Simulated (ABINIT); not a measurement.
Runs of ABINIT 10.8.3 (patched build) on BP. The structure is hexagonal, space group P6_3mc (No. 186). The conventional cell has a = 3.188 Å, b = 3.188 Å, c = 5.290 Å, α = 90.00°, β = 90.00°, γ = 120.00°. Around P (site symmetry 3m) lie 4 B at 1.96 to 1.98 Å. Around B (site symmetry 3m) lie 4 P at 1.96 to 1.98 Å. Measurements of this composition are mostly on another form, of space group No. 216.

```tsv
level	potentials or basis	cutoff (eV)	fine-grid cutoff	gap on the mesh (eV)	pressure (GPa)
r2SCAN	JTH PAW PBE v2.0	653	1251.72 eV	(a)	0.2
PBEsol	JTH PAW PBE v2.0	544	1088.46 eV	1.01	-1.3
TB-mBJ	JTH PAW LDA v2.0	653	1251.72 eV	(b)	-
LDA	JTH PAW LDA v2.0	544	1088.46 eV	1.06	-4.9
```

Alike in all rows: task band structure; no spin polarisation; cell as given; k mesh 10 × 10 × 5; smearing fermi-dirac 0.05 eV.

Problem. Fill in the values left out.

Solution. (a) 1.36; (b) 1.90.

Caveats: the PAW data sets were made with another functional, which shifts forces and pressure a little (some runs); the mesh misses the band edges, which the band path finds closer together (some runs); the constant c of TB-mBJ comes from the pseudo density here, which moves gaps by up to 0.3 eV between sets of potentials (some runs).

Wall-clock times with 4 atoms in the input: LDA band structure, 41 s; PBEsol band structure, 50 s; r2SCAN band structure, 3.3 min; TB-mBJ band structure, 6.7 min. They ran on one thread of Arm Neoverse V1. Launch command: `abinit run.abi > log 2>&1`. Each time covers all that its run computed. The hosts were shared with other jobs, which can slow a run.
